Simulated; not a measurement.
# Pt: Pt vacancy

A defect calculation: Pt vacancy in Pt, supercell of 27 sites.

Method: DFT r2SCAN, scalar-relativistic, plane waves, PAW.

2 further runs of the same task are left out: 2 that didn't finish.

**Experimental background.**

From a printed reference work, textbook, for a bulk crystal of Pt at 300 K: lattice constant a 3.9239 Å.

The results are compared with them further down.

### Step 1. The structure to begin with

Symmetry: Fm-3m, No. 225, cubic system. Conventional cell: a = 3.943 Å, b = 3.943 Å, c = 3.943 Å, α = 90.00°, β = 90.00°, γ = 90.00°. Around Pt (site symmetry m-3m) lie 12 Pt at 2.79 Å.

As a file:

```xyz
1
Lattice="0.0000 1.9716 1.9716 1.9716 0.0000 1.9716 1.9716 1.9716 0.0000" Properties=species:S:1:pos:R:3 pbc="T T T"
Pt    0.0000    0.0000    0.0000
```

The structure comes from the Materials Project (structure only).

### Step 2. Probe: one point at the start

Contents of input.yaml:

```yaml
crystal:
  lattice:
    - [0.0, 1.97157518, 1.97157518]
    - [1.97157518, 0.0, 1.97157518]
    - [1.97157518, 1.97157518, 0.0]
  atoms:
    - { symbol: Pt, position: [0.0, 0.0, 0.0] }
basis:
  ecutwfc: 500
kpoints:
  mp_grid: { grid: [8, 8, 8] }
hamiltonian:
  xc: r2scan
scf:
  occupations: { method: gaussian, width: 0.1 }
output:
  forces: true
  stress: true
  eigenvalues: true
```

The run is started by

```
$ dft run input.yaml --threads 8 --pin off --max-ram 20480MiB --backend cpu --events-out ev --progress --plain --runs-dir out
```

Log, cut to the lines that bear on the results:

```text
[...]
SCF converged after 6 iterations
Free energy (F): -12536.769953 eV
[...]
E sigma→0 (E₀):  -12536.765581 eV
Entropy (-TS):   -0.008744 eV (-8.744 meV/atom)
Fermi energy:    22.550738 eV
[...]
--- Forces (eV/Å), atoms counted from 1 ---
  atom   1  Pt    -0.00000000     0.00000000    -0.00000000
[...]
--- Stress (GPa, compression-positive) ---
       -1.317761       0.000000       0.000000
        0.000000      -1.317761       0.000000
        0.000000       0.000000      -1.317761
  P = ⅓ Tr σ = -1.3178 GPa (-13.178 kbar)
--- Band table (eV; the first three rows and the last of 29) ---
  k-point 0: bands = ["-77.9359", "-31.3120", "-31.3120", "-31.3120", "12.3286", "18.7749", "18.7749", "18.7749", "20.8786", "20.8786", "38.0225", "43.0907", "43.0907"]
[...]
```

Run time: 0.31 s. Hardware: 8 threads of Intel Xeon 6975P-C (Granite Rapids), shared host; peak memory 0.39 GiB.

From the probe: pressure -1.3 GPa, largest force 0.00 eV/Å, gap on this mesh none (metal). The gap decides the next run's mesh: 18×18×18 points.

### Step 3. Full relaxation

input.yaml, as its differences from that of step 2:

```diff
@@ -10,3 +10,3 @@
 kpoints:
-  mp_grid: { grid: [8, 8, 8] }
+  mp_grid: { grid: [18, 18, 18] }
 hamiltonian:
@@ -19 +19,6 @@
   eigenvalues: true
+relax:
+  adjacent_minimum: "off"
+  f_tol: 0.005
+  max_steps: 80
+  cell: { stress_tol: 0.05 }
```

The run is started by

```
$ dft run input.yaml --threads 8 --pin off --max-ram 20480MiB --backend cpu --events-out ev --progress --plain --runs-dir out
```

Log:

```text
Warning: RAYON_NUM_THREADS=8 ignored (pool sized by the plan → 8); use --threads N
Engine: dft, x86_64-unknown-linux-gnu
Pseudopotentials: kind: paw
Pseudopotential: Pt, paw, valence charge 18, recommended cutoff 500 eV (meta_gga), Pt.paw
Functional definition: r2SCAN
  parameter k0 = 0.174
  parameter k1 = 0.065
  parameter a1 = 4.9479
  exchange = r2scan_x(k0 = k0, k1 = k1, a1 = a1)
  correlation = r2scan_c
Crystal: 1 atoms, lattice volume = 15.327 Å³
Basis set: ecut = 500 eV, 387 PW (Γ), exchange–correlation on 96×96×96 points (64 copies of the dense FFT grid, shifted against one another)
Bands: 13, of which v1, the nominal top of the filled ones, is band 9 counted from 1 (8 counted from 0)
Symmetry: 48 space group operations
Space group: Fm-3m (ITA 225), of the structure as read, at distance tolerance 2.5e-5 Å
k-points: 195 of 5832
Non-local potential: Pt, projectors of the file, l = 0: 3, l = 1: 2, l = 2: 2, l = 3: 1
PAW form: soft (Blöchl's): semilocal exchange-correlation on the pseudo side does not see the compensation charge
PAW frozen core: Pt, regenerated for the run's functional (the file was generated under x = pbe(κ = 0.804, μ = 0.2195149727645171), c = pbe(β = 0.06672455060314922))
PAW one-centre angular grid: Pt, 590 points (default); XC on 160 Gauss nodes
Initial density: superposition of atomic densities (neutral atoms: chi_scale 0, normalization atom), corrected by the library's trained network
Initial wavefunctions: pseudopotential atomic-orbital guess
Functional: x = r2scan, c = r2scan; τ floored in thin density (d = 2e-4 eV/Å³)
SCF iter   1: F=—  HF=-12536.783351 eV  |F-HF|=—  |Δ(HF+E_count)|=         —  Δρ=1.37e-2  dr2=2.20e-2  dr2_τ=1.09e-2  ethr=1.77e-3  ⟨swp⟩=5.0  Hψ=13791  notcnv=0
preconditioner: auto → none  [metal: Δε(μ)=0.010 eV  Ē_g=14.705 eV  σ=0.100 eV  W_gap=0.06  n_scr=8 (ndim 8)  ℏωp=30.0 eV  f_vac=0.000  D(μ)=2.05/eV (n_scr^D=26)  sad-step TF]
SCF iter   2: F=—  HF=-12536.787550 eV  |F-HF|=—  |Δ(HF+E_count)|=   4.20e-3  Δρ=6.42e-3  dr2=4.03e-3  dr2_τ=6.57e-4  ethr=1.22e-4  ⟨swp⟩=2.0  Hψ=4482  notcnv=0
SCF iter   3: F=—  HF=-12536.787978 eV  |F-HF|=—  |Δ(HF+E_count)|=   4.28e-4  Δρ=1.22e-3  dr2=1.35e-4  dr2_τ=8.29e-6  ethr=2.24e-5  ⟨swp⟩=2.1  Hψ=3350  notcnv=0
SCF iter   4: F=—  HF=-12536.788032 eV  |F-HF|=—  |Δ(HF+E_count)|=   5.45e-5  Δρ=2.24e-4  dr2=6.31e-6  dr2_τ=6.77e-7  ethr=7.53e-7  ⟨swp⟩=2.0  Hψ=3503  notcnv=0
SCF iter   5: F=—  HF=-12536.788037 eV  |F-HF|=—  |Δ(HF+E_count)|=   5.09e-6  Δρ=4.30e-5  dr2=1.50e-7  dr2_τ=1.67e-8  ethr=3.51e-8  ⟨swp⟩=2.9  Hψ=4375  notcnv=0
SCF iter   6: F=-12536.788037 eV  HF=-12536.788037 eV  |F-HF|=8.72e-9  |Δ(HF+E_count)|=   9.06e-8  Δρ=2.06e-5  dr2=3.50e-8  dr2_τ=2.72e-9  ethr=5.56e-10  ⟨swp⟩=4.7  Hψ=9709  notcnv=0
SCF 1 converged in 6 iterations: F = -12536.788037 eV  dr2 = 3.50e-8
relax step   1: F+E_penalty+E_count = -12536.78803743 eV  Δ(F+E_penalty+E_count) = +0.000e0 eV  max|allowed force component| = 0.000e0 eV/Å  Δτ_max = 0.0000 Å  P = -0.608 GPa  Ω = 15.327 Å³  (6 SCF iters, dr2 threshold 1.00e-7 eV, accepted)
Crystal: 1 atoms, lattice volume = 15.229 Å³
Initial density: handed on by an earlier stage of this run
Initial wavefunctions: those handed on with the density
iter 1 solved again at ethr=4.30e-7 eV; its pass at ethr=3.10e-3 eV (dr2=7.75e-5 eV) is discarded
SCF iter   1: F=—  HF=-12536.786482 eV  |F-HF|=—  |Δ(HF+E_count)|=         —  Δρ=7.83e-4  dr2=8.79e-5  dr2_τ=1.50e-3  ethr=4.30e-7  ⟨swp⟩=2.0  Hψ=16491  notcnv=0
preconditioner: auto → none  [metal: Δε(μ)=0.003 eV  Ē_g=14.746 eV  σ=0.100 eV  W_gap=0.02  n_scr=8 (ndim 8)  ℏωp=30.1 eV  f_vac=0.000  D(μ)=2.04/eV (n_scr^D=26)]
SCF iter   2: F=—  HF=-12536.787936 eV  |F-HF|=—  |Δ(HF+E_count)|=   1.45e-3  Δρ=5.97e-4  dr2=4.71e-5  dr2_τ=1.18e-5  ethr=4.30e-7  ⟨swp⟩=2.0  Hψ=3943  notcnv=0
SCF iter   3: F=—  HF=-12536.787922 eV  |F-HF|=—  |Δ(HF+E_count)|=   1.42e-5  Δρ=2.32e-4  dr2=5.39e-6  dr2_τ=7.86e-7  ethr=2.62e-7  ⟨swp⟩=2.4  Hψ=3646  notcnv=0
SCF iter   4: F=—  HF=-12536.787922 eV  |F-HF|=—  |Δ(HF+E_count)|=   9.84e-8  Δρ=1.07e-4  dr2=1.77e-6  dr2_τ=1.21e-7  ethr=2.99e-8  ⟨swp⟩=2.0  Hψ=4024  notcnv=0
SCF iter   5: F=—  HF=-12536.787921 eV  |F-HF|=—  |Δ(HF+E_count)|=   3.79e-7  Δρ=4.91e-5  dr2=3.76e-7  dr2_τ=1.26e-8  ethr=9.82e-9  ⟨swp⟩=2.0  Hψ=3425  notcnv=0
SCF iter   6: F=-12536.787921 eV  HF=-12536.787921 eV  |F-HF|=4.03e-8  |Δ(HF+E_count)|=   8.41e-8  Δρ=1.94e-5  dr2=5.86e-8  dr2_τ=2.64e-9  ethr=5.56e-10  ⟨swp⟩=4.0  Hψ=8350  notcnv=0
SCF 2 converged in 6 iterations: F = -12536.787921 eV  dr2 = 5.86e-8
relax step   2: F+E_penalty+E_count = -12536.78792125 eV  Δ(F+E_penalty+E_count) = +1.162e-4 eV  max|allowed force component| = 0.000e0 eV/Å  Δτ_max = 0.0000 Å  P = +1.145 GPa  Ω = 15.229 Å³  energy of the carried Pulay correction = +4.446e-5 eV  (6 SCF iters, dr2 threshold 1.00e-7 eV, rejected (line search))
Crystal: 1 atoms, lattice volume = 15.293 Å³
iter 1 solved again at ethr=1.67e-7 eV; its pass at ethr=3.10e-3 eV (dr2=3.01e-5 eV) is discarded
SCF iter   1: F=—  HF=-12536.787493 eV  |F-HF|=—  |Δ(HF+E_count)|=         —  Δρ=4.98e-4  dr2=3.61e-5  dr2_τ=6.42e-4  ethr=1.67e-7  ⟨swp⟩=2.0  Hψ=16386  notcnv=0
preconditioner: auto → none  [metal: Δε(μ)=0.011 eV  Ē_g=14.704 eV  σ=0.100 eV  W_gap=0.06  n_scr=8 (ndim 8)  ℏωp=30.0 eV  f_vac=0.000  D(μ)=2.05/eV (n_scr^D=26)]
SCF iter   2: F=—  HF=-12536.788128 eV  |F-HF|=—  |Δ(HF+E_count)|=   6.35e-4  Δρ=4.06e-4  dr2=2.22e-5  dr2_τ=5.26e-6  ethr=1.67e-7  ⟨swp⟩=2.0  Hψ=3954  notcnv=0
SCF iter   3: F=—  HF=-12536.788120 eV  |F-HF|=—  |Δ(HF+E_count)|=   8.47e-6  Δρ=1.63e-4  dr2=2.80e-6  dr2_τ=3.91e-7  ethr=1.23e-7  ⟨swp⟩=2.3  Hψ=3575  notcnv=0
SCF iter   4: F=—  HF=-12536.788118 eV  |F-HF|=—  |Δ(HF+E_count)|=   1.47e-6  Δρ=7.50e-5  dr2=8.84e-7  dr2_τ=6.12e-8  ethr=1.56e-8  ⟨swp⟩=2.0  Hψ=4001  notcnv=0
SCF iter   5: F=—  HF=-12536.788119 eV  |F-HF|=—  |Δ(HF+E_count)|=   2.23e-7  Δρ=3.71e-5  dr2=2.15e-7  dr2_τ=7.45e-9  ethr=4.91e-9  ⟨swp⟩=1.5  Hψ=2953  notcnv=0
SCF iter   6: F=—  HF=-12536.788119 eV  |F-HF|=—  |Δ(HF+E_count)|=   4.85e-8  Δρ=1.53e-5  dr2=3.65e-8  dr2_τ=1.69e-9  ethr=1.20e-9  ⟨swp⟩=2.0  Hψ=3422  notcnv=0
SCF iter   7: F=—  HF=-12536.788119 eV  |F-HF|=—  |Δ(HF+E_count)|=   8.23e-9  Δρ=7.09e-6  dr2=7.81e-9  dr2_τ=4.49e-10  ethr=2.03e-10  ⟨swp⟩=1.4  Hψ=2935  notcnv=0
SCF iter   8: F=—  HF=-12536.788119 eV  |F-HF|=—  |Δ(HF+E_count)|=   2.15e-9  Δρ=1.97e-6  dr2=6.04e-10  dr2_τ=3.54e-11  ethr=4.34e-11  ⟨swp⟩=2.4  Hψ=3583  notcnv=0
SCF iter   9: F=—  HF=-12536.788119 eV  |F-HF|=—  |Δ(HF+E_count)|=  1.69e-10  Δρ=4.48e-7  dr2=3.09e-11  dr2_τ=1.90e-12  ethr=3.35e-12  ⟨swp⟩=2.5  Hψ=3587  notcnv=0
SCF iter  10: F=-12536.788119 eV  HF=-12536.788119 eV  |F-HF|=1.09e-11  |Δ(HF+E_count)|=  1.46e-11  Δρ=9.95e-9  dr2=3.39e-15  dr2_τ=9.23e-15  ethr=1.00e-12  ⟨swp⟩=5.0  Hψ=9674  notcnv=0
SCF 3 converged in 10 iterations: F = -12536.788119 eV  dr2 = 3.39e-15
relax step   3: F+E_penalty+E_count = -12536.78811854 eV  Δ(F+E_penalty+E_count) = -8.111e-5 eV  max|allowed force component| = 0.000e0 eV/Å  Δτ_max = 0.0000 Å  P = -0.006 GPa  Ω = 15.293 Å³  energy of the carried Pulay correction = +1.546e-5 eV  (10 SCF iters, accepted)
Initial wavefunctions: pseudopotential atomic-orbital guess (no wavefunctions were taken with the density)
iter 1 solved again at ethr=2.03e-9 eV; its pass at ethr=3.10e-3 eV (dr2=3.66e-7 eV) is discarded
SCF iter   1: F=—  HF=-12536.788101 eV  |F-HF|=—  |Δ(HF+E_count)|=         —  Δρ=6.84e-6  dr2=9.05e-10  dr2_τ=1.06e-8  ethr=2.03e-9  ⟨swp⟩=3.6  Hψ=21878  notcnv=0
preconditioner: auto → none  [metal: Δε(μ)=0.011 eV  Ē_g=14.708 eV  σ=0.100 eV  W_gap=0.06  n_scr=8 (ndim 8)  ℏωp=30.0 eV  f_vac=0.000  D(μ)=2.05/eV (n_scr^D=26)]
SCF iter   2: F=—  HF=-12536.788101 eV  |F-HF|=—  |Δ(HF+E_count)|=   6.00e-8  Δρ=3.34e-6  dr2=2.14e-10  dr2_τ=2.60e-10  ethr=5.03e-12  ⟨swp⟩=2.2  Hψ=3836  notcnv=0
SCF iter   3: F=—  HF=-12536.788101 eV  |F-HF|=—  |Δ(HF+E_count)|=  3.18e-10  Δρ=7.32e-7  dr2=5.20e-11  dr2_τ=2.10e-11  ethr=1.19e-12  ⟨swp⟩=2.0  Hψ=3531  notcnv=0
SCF iter   4: F=-12536.788101 eV  HF=-12536.788101 eV  |F-HF|=1.82e-12  |Δ(HF+E_count)|=  5.46e-12  Δρ=1.26e-7  dr2=8.37e-13  dr2_τ=6.07e-13  ethr=1.00e-12  ⟨swp⟩=4.0  Hψ=10756  notcnv=0
SCF 4 converged in 4 iterations: F = -12536.788101 eV  dr2 = 8.37e-13
relax step   4: F+E_penalty+E_count = -12536.78810127 eV  Δ(F+E_penalty+E_count) = +1.727e-5 eV  max|allowed force component| = 0.000e0 eV/Å  Δτ_max = 0.0000 Å  P = -0.007 GPa  Ω = 15.293 Å³  stress off target by 6.64e-3 GPa  SCF on the basis re-selected at this cell (its energy is not comparable with the rows above)  (4 SCF iters)
basis re-selected at this cell: Δ(F+E_penalty+E_count) = +1.727e-5 eV, ΔP = -0.001 GPa vs the last step (what re-selecting the basis moved, of the pressure what is left beyond the Pulay correction that the steps carried, after the strain that the cell walked since its last selection, with what the two solves' SCF thresholds leave and, on support functions, any second-order correction that the steps lacked; it is no measure of the basis error at this ecutwfc). This SCF's stress stands 6.64e-3 GPa from its target on what of the cell is left free (relax.cell.stress_tol is 5.00e-2 GPa) and its largest allowed force component is 0.00e0 eV/Å (relax.f_tol is 5.00e-3 eV/Å): within both
SCF converged after 4 iterations
Free energy (F): -12536.788101 eV
Harris-Foulkes:  -12536.788101 eV  (|F-HF|=1.82e-12)
Internal energy: -12536.777829 eV  (E = F + TS)
E sigma→0 (E₀):  -12536.782965 eV
Entropy (-TS):   -0.010272 eV (-10.272 meV/atom)
Fermi energy:    22.704087 eV
--- Per-component energies (eV) ---
  E_band       = -153.608291
  E_kinetic    = 637.887658
  E_local      = -1484.204303  (includes V_loc(G=0)·N_el)
  E_nonlocal   = 202.032116
  E_hartree    = 552.194667
  E_xc         = -250.193293
  E_vxc        = -337.642054  (∫ρ·V_xc dr)
  E_paw        = -9479.869925  (= ΣΔE_a)
  E_vpaw       = -297.639391  (= ΣTr[D̂ρ^β])
  E_aug_tail   = 0.000152  (compensation charges beyond the density's cutoff)
  E_vtau       = 21.568230  (kinetic-family band-sum trace: ∫τ·v_τ [+ j·A + Jᵃ·Aᵃ] dr)
  E_ewald      = -2714.393406
  E_core_change = -0.231494  (= ΣΔE_core)
  E_smearing   = -0.010272  (= −TS)
  E_closure    = -0.000000  (closes the sum)
  Σ components = -12536.788101   (vs F -12536.788101, Δ=0.00e0)
--- Forces (eV/Å), atoms counted from 1 ---
  atom   1  Pt    -0.00000000    -0.00000000     0.00000000
  max |Σ_I F_I| component: 8.22e-32 eV/Å
--- Stress (GPa, compression-positive) ---
       -0.006644      -0.000000      -0.000000
       -0.000000      -0.006644      -0.000000
       -0.000000      -0.000000      -0.006644
  P = ⅓ Tr σ = -0.0066 GPa (-0.066 kbar)
--- Band table (eV; the first three rows and the last of 195) ---
  k-point 0: bands = ["-77.8034", "-31.1862", "-31.1862", "-31.1862", "12.3870", "18.8665", "18.8665", "18.8665", "20.9815", "20.9815", "38.0853", "43.1671", "43.1671"]
  k-point 1: bands = ["-77.8024", "-31.2011", "-31.1883", "-31.1883", "12.5156", "18.8103", "18.9174", "18.9174", "20.9538", "20.9538", "38.2796", "42.5109", "43.3577"]
  k-point 2: bands = ["-77.7993", "-31.2441", "-31.1945", "-31.1945", "12.8894", "18.6667", "19.0501", "19.0501", "20.8956", "20.8956", "38.8066", "41.1006", "43.9115"]
  k-point 194: bands = ["-77.7563", "-31.5324", "-31.4844", "-31.3724", "16.9311", "17.6658", "18.5820", "20.7237", "23.2146", "30.1921", "30.6033", "32.0396", "35.2765"]
--- Relaxed structure (3 steps of the walk, 2 accepted, 1 SCFs on fresh bases) ---
  F+E_penalty+E_count = -12536.78810127 eV   max|allowed force component| = 0.000e0 eV/Å   (the final SCF, on the basis selected at the relaxed cell)
  cell:  # Å, volume = 15.2933 Å³
    - [-1.3693812338406897e-34, 1.9701092152861432, 1.9701092152861432]
    - [1.9701092152861432, -1.0190744065791179e-34, 1.9701092152861432]
    - [1.9701092152861432, 1.9701092152861432, -8.598440305511307e-35]
  atoms:
    - { symbol: Pt, position: [0.0, 0.0, 0.0] }
```

It took 1.9 s on 8 threads of Intel Xeon 6975P-C (Granite Rapids), shared host; peak memory 0.47 GiB.

The steps of the relaxation:

```
step  E - E(step 1) (eV/cell)  largest force component (eV/Å)  pressure (GPa)  volume (Å³)
   1                   0.0000                          0.0000           -0.61        15.33
   2                   0.0001                          0.0000            1.15        15.23
   3                  -0.0001                          0.0000           -0.01        15.29
   4                  -0.0001                          0.0000           -0.01        15.29
```

Step 1 is the start. Step 4 repeats the geometry before it on a plane-wave basis chosen anew for that cell, so its energy need not be comparable with the rows above. Step 2 was tried and not accepted.

Lengths and angles in the start's conventional setting:

|  | before | after | change |
| --- | --- | --- | --- |
| a (Å) | 3.943 | 3.940 | -0.1 % |
| b (Å) | 3.943 | 3.940 | -0.1 % |
| c (Å) | 3.943 | 3.940 | -0.1 % |
| volume (Å³/atom) | 15.33 | 15.29 | -0.2 % |
| shortest distance (Å) | 2.788 | 2.786 | -0.1 % |
| space group (0.01 Å) | Fm-3m | Fm-3m | same |

The run keeps the 48 symmetry operations of the start, so it could not have lowered the symmetry.

### Step 4. The perfect supercell

Contents of input.yaml:

```yaml
crystal:
  lattice:
    - [-5.9103276459, 5.9103276459, 0.0]
    - [-5.9103276459, 0.0, 5.9103276459]
    - [0.0, 5.9103276459, 5.9103276459]
  atoms:
    - { symbol: Pt, position: [0.0, 0.0, 0.0] }
    - { symbol: Pt, position: [0.3333333333, 0.0, 0.0] }
    - { symbol: Pt, position: [0.0, 0.3333333333, 0.0] }
    - { symbol: Pt, position: [0.0, 0.0, 0.3333333333] }
    - { symbol: Pt, position: [0.6666666667, 0.0, 0.0] }
    - { symbol: Pt, position: [0.3333333333, 0.3333333333, 0.0] }
    - { symbol: Pt, position: [0.3333333333, 0.0, 0.3333333333] }
    - { symbol: Pt, position: [0.0, 0.6666666667, 0.0] }
    - { symbol: Pt, position: [0.0, 0.3333333333, 0.3333333333] }
    - { symbol: Pt, position: [0.0, 0.0, 0.6666666667] }
    - { symbol: Pt, position: [0.6666666667, 0.3333333333, 0.0] }
    - { symbol: Pt, position: [0.6666666667, 0.0, 0.3333333333] }
    - { symbol: Pt, position: [0.3333333333, 0.6666666667, 0.0] }
    - { symbol: Pt, position: [0.3333333333, 0.3333333333, 0.3333333333] }
    - { symbol: Pt, position: [0.3333333333, 0.0, 0.6666666667] }
    - { symbol: Pt, position: [0.0, 0.6666666667, 0.3333333333] }
    - { symbol: Pt, position: [0.0, 0.3333333333, 0.6666666667] }
    - { symbol: Pt, position: [0.6666666667, 0.6666666667, 0.0] }
    - { symbol: Pt, position: [0.6666666667, 0.3333333333, 0.3333333333] }
    - { symbol: Pt, position: [0.6666666667, 0.0, 0.6666666667] }
    - { symbol: Pt, position: [0.3333333333, 0.6666666667, 0.3333333333] }
    - { symbol: Pt, position: [0.3333333333, 0.3333333333, 0.6666666667] }
    - { symbol: Pt, position: [0.0, 0.6666666667, 0.6666666667] }
    - { symbol: Pt, position: [0.6666666667, 0.6666666667, 0.3333333333] }
    - { symbol: Pt, position: [0.6666666667, 0.3333333333, 0.6666666667] }
    - { symbol: Pt, position: [0.3333333333, 0.6666666667, 0.6666666667] }
    - { symbol: Pt, position: [0.6666666667, 0.6666666667, 0.6666666667] }
basis:
  ecutwfc: 500
  xc_grid: 3
kpoints:
  mp_grid: { grid: [4, 4, 4], shift: [0.0, 0.0, 0.0] }
hamiltonian:
  xc: r2scan
scf:
  occupations: { method: gaussian, width: 0.1 }
output:
  forces: true
  stress: true
  eigenvalues: true
```

The run is started by

```
$ dft run input.yaml --threads 8 --pin off --max-ram 20480MiB --backend cpu --events-out ev --progress --plain --runs-dir out
```

Log, cut to the lines that bear on the results:

```text
Warning: RAYON_NUM_THREADS=8 ignored (pool sized by the plan → 8); use --threads N
[...]
[... 3 set-up lines as earlier in the session ...]
[...]
Crystal: 27 atoms, lattice volume = 412.919 Å³
Basis set: ecut = 500 eV, 10489 PW (Γ), exchange–correlation on 192×192×192 points (27 copies of the dense FFT grid, shifted against one another)
Bands: 292, of which v1, the nominal top of the filled ones, is band 243 counted from 1 (242 counted from 0)
Symmetry: 1296 space group operations
Space group: Fm-3m (ITA 225), of the structure as read, at distance tolerance 7.4e-5 Å
k-points: 8 of 64
[...]
SCF iter   1: F=—  HF=-338493.396569 eV  |F-HF|=—  |Δ(HF+E_count)|=         —  Δρ=1.45e-2  dr2=6.72e-1  dr2_τ=3.03e-1  ethr=1.77e-3  ⟨swp⟩=5.0  Hψ=7953  notcnv=0  defer=131
[...]
SCF converged after 8 iterations
Free energy (F): -338493.483780 eV
[...]
E sigma→0 (E₀):  -338493.349996 eV
Entropy (-TS):   -0.267567 eV (-9.910 meV/atom)
Fermi energy:    22.723194 eV
[...]
--- Forces (eV/Å), atoms counted from 1 ---
  atom   1  Pt     0.00000000    -0.00000000    -0.00000000
  atom   2  Pt    -0.00000000     0.00000000    -0.00000000
  atom   3  Pt    -0.00000000    -0.00000000    -0.00000000
  atom   4  Pt     0.00000000    -0.00000000    -0.00000000
  atom   5  Pt    -0.00000000    -0.00000000    -0.00000000
  atom   6  Pt    -0.00000000     0.00000000     0.00000000
  atom   7  Pt     0.00000000    -0.00000000    -0.00000000
  atom   8  Pt     0.00000000    -0.00000000    -0.00000000
[...]
--- Stress (GPa, compression-positive) ---
        0.115394      -0.000000       0.000000
        0.000000       0.115394      -0.000000
       -0.000000       0.000000       0.115394
  P = ⅓ Tr σ = 0.1154 GPa (1.154 kbar)
--- Band table (eV; the first three rows and the last of 8) ---
[...]
```

Run time: 7.3 s. Hardware: 8 threads of Intel Xeon 6975P-C (Granite Rapids), shared host; peak memory 5 GiB.

The supercell's rows, in vectors of the relaxed cell: 3 -3 0; 3 0 -3; 3 0 0.

### Step 5. Setting up the defect

The atom at (0.000, 0.000, 0.000) of the supercell is taken out. The other atoms start on their ideal sites. Its neighbours are 12 Pt at 2.79 Å.

### Step 6. Relaxing the defect

input.yaml, as its differences from that of step 4:

```diff
@@ -6,3 +6,2 @@
   atoms:
-    - { symbol: Pt, position: [0.0, 0.0, 0.0] }
     - { symbol: Pt, position: [0.3333333333, 0.0, 0.0] }
@@ -44,3 +43,11 @@
   forces: true
-  stress: true
+  stress: false
   eigenvalues: true
+  write_density: true
+  write_potential: true
+  elf: true
+  volumetric_format: npy
+relax:
+  adjacent_minimum: "off"
+  f_tol: 0.025
+  max_steps: 45
```

The run is started by

```
$ dft run input.yaml --threads 8 --pin off --max-ram 20480MiB --backend cpu --events-out ev --progress --plain --runs-dir out
```

Log, cut to the lines that bear on the results:

```text
Warning: RAYON_NUM_THREADS=8 ignored (pool sized by the plan → 8); use --threads N
[...]
[... 3 set-up lines as earlier in the session ...]
[...]
Crystal: 26 atoms, lattice volume = 412.919 Å³
Basis set: ecut = 500 eV, 10489 PW (Γ), exchange–correlation on 192×192×192 points (27 copies of the dense FFT grid, shifted against one another)
Bands: 281, of which v1, the nominal top of the filled ones, is band 234 counted from 1 (233 counted from 0)
[... 2 set-up lines as earlier in the session ...]
k-points: 8 of 64
[...]
SCF iter   1: F=—  HF=-325955.684522 eV  |F-HF|=—  |Δ(HF+E_count)|=         —  Δρ=1.51e-2  dr2=7.62e-1  dr2_τ=3.23e-1  ethr=1.77e-3  ⟨swp⟩=6.0  Hψ=7677  notcnv=0  defer=149
[...]
relax step   1: F+E_penalty+E_count = -325955.77188440 eV  Δ(F+E_penalty+E_count) = +0.000e0 eV  max|allowed force component| = 6.223e-1 eV/Å  Δτ_max = 0.0000 Å  (7 SCF iters, dr2 threshold 1.56e-5 eV, accepted)
[...]
relax step   3: F+E_penalty+E_count = -325956.11714569 eV  Δ(F+E_penalty+E_count) = -2.417e-1 eV  max|allowed force component| = 3.725e-2 eV/Å  Δτ_max = 0.0507 Å  (9 SCF iters, dr2 threshold 1.48e-5 eV, accepted)
[...]
relax step   4: F+E_penalty+E_count = -325956.11747482 eV  Δ(F+E_penalty+E_count) = -3.291e-4 eV  max|allowed force component| = 1.595e-3 eV/Å  Δτ_max = 0.0022 Å  (6 SCF iters, accepted)
[...]
SCF iter   1: F=—  HF=-325956.117475 eV  |F-HF|=—  |Δ(HF+E_count)|=         —  Δρ=2.19e-6  dr2=6.81e-8  dr2_τ=1.55e-9  ethr=1.47e-11  ⟨swp⟩=1.0  Hψ=6259  notcnv=0
[...]
```

[end of part 1 of 2]
